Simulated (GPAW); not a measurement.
Write an ASE script for GPAW 26.7.0 that does the following.

```
Task                : relaxation of cell and atoms
Functional          : PBE
Dispersion          : D3(BJ)
Potentials or basis : GPAW PAW data sets (gpaw-data 1.2.1)
Cutoff              : 600 eV
Basis               : pw
k mesh              : 8 × 8 × 8
Occupations         : fermi-dirac, width 0.05 eV
Spin                : no spin polarisation
Maxiter             : 150
Optimizer           : BFGS
Fmax                : 0.02 eV/Å
Max steps           : 40
Convergence         : density=1e-05 forces=0.0001
```

The structure of AlAs lies in AlAs.xyz:

```xyz
2
Lattice="0.0000000000 2.8304000000 2.8304000000 2.8304000000 0.0000000000 2.8304000000 2.8304000000 2.8304000000 0.0000000000" Properties=species:S:1:pos:R:3 pbc="T T T"
As     4.2456000000      4.2456000000      4.2456000000
Al     0.0000000000      0.0000000000      0.0000000000
```

One way to write it, as run:

run.py

```python
from ase.calculators.mixing import SumCalculator
from ase.filters import FrechetCellFilter
from ase.io import read, write
from ase.optimize import BFGS
from dftd3.ase import DFTD3
from gpaw import GPAW, PW

atoms = read('AlAs.xyz')

calc = GPAW(mode=PW(600),
            xc='PBE',
            kpts={'size': (8, 8, 8), 'gamma': True},
            occupations={'name': 'fermi-dirac', 'width': 0.05},
            nbands=11,
            convergence={'density': 1e-05, 'forces': 0.0001},
            maxiter=150,
            txt='gpaw.txt')
atoms.calc = SumCalculator([calc, DFTD3(method='pbe', damping='d3bj')])
opt = BFGS(FrechetCellFilter(atoms), trajectory='relax.traj', logfile='-')
done = opt.run(fmax=0.02, steps=40)
calc.write('gs.gpw')
write('result.traj', atoms)
print('Converged:', done)
print('Cell:', atoms.cell.cellpar().round(4))
print('Volume:', round(atoms.get_volume(), 4))
print(atoms.get_scaled_positions().round(5))
```

Potentials or basis: GPAW PAW data sets (gpaw-data 1.2.1), pw.

The run is started by

```bash
$ OMP_NUM_THREADS=1 python run.py
```

Results of the run:

- Relaxed volume: 22.82 Å³/atom
- Relaxed cell: a = 4.011 Å, b = 4.011 Å, c = 4.011 Å, α = 60.00°, β = 60.00°, γ = 60.00°
- Space group after relaxing (to 0.05 Å): F-43m (No. 216)
- Energy gained by relaxing: 0.2 meV/atom
- Ionic steps: 3
- Pressure after relaxing: 0.0 GPa
- Band gap on the k mesh: 1.44 eV, indirect (least direct gap 2.01 eV)
- Dispersion energy per atom: -0.315 eV

Caveat: the real-space grid changes only in steps as the cell moves.

Run time: 26 s on 1 thread of Arm Neoverse V1, on a shared host, peak memory 0.18 GiB.
